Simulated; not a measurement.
# MgO: from supercell energies to defect levels (Li on the Mg site)

Level of theory: DFT PBE, scalar-relativistic, plane waves, PAW. Settings: 420 eV cutoff, 4×4×4 k-mesh, shifted by half a step, Gaussian smearing of 0.01 eV, collinear spin in charge 0 alone.

Host crystal, relaxed:

```yaml
crystal:
  lattice:
    - [0.00000, 2.12679, 2.12679]
    - [2.12679, 0.00000, 2.12679]
    - [2.12679, 2.12679, 0.00000]
  atoms:
    - { symbol: Mg, position: [0.00000, 0.00000, 0.00000] }
    - { symbol: O, position: [0.50000, 0.50000, 0.50000] }
```

The Li on the Mg site was set at (0.000, 0.000, 0.000) of the host cell, in a supercell of 32 sites (308 Å³), relaxed at fixed cell in each charge q, from a start with the atoms near it displaced at random. The host's Kohn–Sham gap is 4.46 eV and its static dielectric constant 11.2 (mean). For each charge: the supercell's free energy over the neutral one with q electrons exchanged at the valence band top, F(q) − F(0) + qE_v; the image-charge term; and the term that aligns the potential far from the defect with the host's.

| q | F(q) − F(0) + qE_v (eV) | image charge (eV) | alignment (eV) |
| --- | --- | --- | --- |
| 0 | 0.000 | 0.000 | 0.000 |
| -1 | -0.415 | 0.275 | 0.269 |

Q: Add the terms and find the levels between neighbouring charges, ε(q/q′) = [A(q′) − A(q)]/(q − q′), with and without the two corrections.

A: A(q): 0.000 eV for 0, 0.129 eV for -1.
| level | corrected (eV over E_v) | uncorrected (eV) |
| --- | --- | --- |
| (0/-1) | 0.13 | -0.42 |

As a check, a point charge in a simple cubic cell of this volume has q²αe²/(2εL) = 0.270 q² eV (e² = 14.40 eV Å, α = 2.837, L = 6.75 Å); the shape of the real cell can change it somewhat. The term grows as q², so it pushes donor levels down and acceptor levels up. The program doubts the alignment for q = -1, so levels beside it are uncertain by about that term.

Q: Which of these charges is lowest with the Fermi level at the valence band top, at mid-gap and at the conduction band bottom?

A: The line A(q) + qE_F that lies lowest gives the charge: 0 at E_F = 0.00 eV, -1 at E_F = 2.23 eV, -1 at E_F = 4.46 eV. In charge 0 the cell has partly filled levels, from a carrier spread over the host's bands, a defect level that the small cell broadens into a band, or a degenerate defect level, so the levels beside it are doubtful. Without the alignment that the program doubts, the level (0/-1) would lie at -0.14 eV, outside the gap, so these runs don't decide whether the defect changes charge there. Charges beyond those computed could lie lower near the band edges.

Q: The neutral defect forms at 3.29 eV with atoms taken from and returned to the elements. What are the formation energies at those three Fermi levels, and what share of sites would hold the defect at 1200 K with E_F at mid-gap, if the host still stood at that temperature?

A: E_f = E_f(0) + A(q) + qE_F = 3.29, 1.19, -1.04 eV. In the dilute limit the share is exp(−E_f/k_BT) = exp(−1.186/0.1034) = 1.0×10⁻⁵, leaving out degeneracy and vibrational entropy. A negative value marks a Fermi level that can't be reached at these chemical potentials: the defect would form first and pull it back. Both elements stand at their elemental potentials, a limit that the host or competing compounds often put out of reach. The small cell and the narrow Kohn–Sham gap leave errors of tenths of an eV or more, which change the share by orders of magnitude.

Cost: 3 runs of about 2.6 core-hours in all, on AMD EPYC (Zen 3) (shared hosts).